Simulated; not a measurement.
**Random displacements in InGaAs₂**

All numbers below come from an electronic-structure code, DFT PBEsol, scalar-relativistic, plane waves, PAW. The runs took a 420 eV cutoff, a Γ-centred 12×12×8 mesh and Gaussian smearing (0.15 eV). No spin polarisation. Energies are free energies at this smearing, counted from the undisturbed cell; pressure is positive in compression.

The starting cell (as given, not relaxed at this level, and it needn't be the usual structure):

```
CELL_PARAMETERS angstrom
4.22500 0.00000 0.00000
0.00000 4.22500 0.00000
0.00000 0.00000 5.96215
ATOMIC_POSITIONS crystal
In 0.00000 0.00000 0.50000
Ga 0.50000 0.50000 0.00000
As 0.50000 0.00000 0.76848
As 0.00000 0.50000 0.23153
```

The atoms are displaced (Å, in the unstrained cell):

```
atom ux uy uz
 In1   0.010  -0.023  -0.002
 Ga2   0.060  -0.003  -0.027
 As3  -0.040  -0.003   0.001
 As4  -0.031   0.029   0.028
```

The cell is not strained.

What are the energy change, the stress and the forces?

ΔE = 13.4 meV/atom; stress (xx, yy, zz, yz, xz, xy; compression positive) (-2.94, -2.28, -2.16, 0.57, 0.99, 0.03) GPa.
```
atom Fx (eV/Å) Fy Fz
 In1      -0.38   0.37   0.07
 Ga2      -0.51   0.05   0.26
 As3       0.41   0.00   0.00
 As4       0.48  -0.42  -0.34
```

Cost: 1 run of about 2.7 core-minutes, on Intel Xeon Platinum 8259CL (Skylake/Cascade Lake) (shared hosts).